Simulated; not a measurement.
YHSe (P-6m2) from a database of computed structures (r2SCAN geometry), in the program:

```cif
data_structure
_symmetry_space_group_name_H-M 'P-6m2'
_symmetry_Int_Tables_number 187
_cell_length_a 3.8389
_cell_length_b 3.8389
_cell_length_c 3.9188
_cell_angle_alpha 90.000
_cell_angle_beta 90.000
_cell_angle_gamma 120.000
_cell_volume 50.01
loop_
_atom_site_label
_atom_site_type_symbol
_atom_site_symmetry_multiplicity
_atom_site_Wyckoff_symbol
_atom_site_fract_x
_atom_site_fract_y
_atom_site_fract_z
_atom_site_occupancy
Y1 Y 1 a 0.00000 0.00000 0.00000 1
H1 H 1 c 0.33333 0.66667 0.00000 1
Se1 Se 1 f 0.66667 0.33333 0.50000 1
```

G0W0@r2SCAN with 188 empty bands, a screening cutoff of 140 eV and a 6×6×4 mesh (PAW, contour deformation) gives 2.656 eV over the mesh points, from an r2SCAN gap of 2.069 eV; it sums over 202 bands with 199 plane waves in the screening and a wave cutoff of 500 eV. No extrapolation in bands, cutoff or mesh was made for G0W0. The values are computed, spin-unpolarised, and not measurements.

Task: Estimate the gap with frequency model Godby-Needs pole.

Result: 2.599 eV (-0.057 eV), from a Kohn-Sham gap of 2.069 eV.

Task: Estimate the gap with starting point HSE06.

Result: 2.771 eV (+0.115 eV), from a Kohn-Sham gap of 2.308 eV.

Task: Estimate the gap with potentials of the kind norm-conserving.

Result: 2.654 eV (-0.002 eV), from a Kohn-Sham gap of 2.073 eV.

Task: Estimate the gap with empty bands 345, screening cutoff 210 eV.

Result: 2.696 eV (+0.040 eV), from a Kohn-Sham gap of 2.069 eV.

The runs are scalar-relativistic, without spin-orbit coupling.

Run times: 5 timed runs behind this (inputs of 3 atoms) took 2.9 to 12 min of wall time each (median 4.2 min), on 2 threads of Arm Neoverse V1. Launch command: `dft run input.yaml --threads 2 --pin off --max-ram 3686MiB --backend cpu --events-out ev --progress --plain --runs-dir out`. The hosts were shared, and the program was a development build.
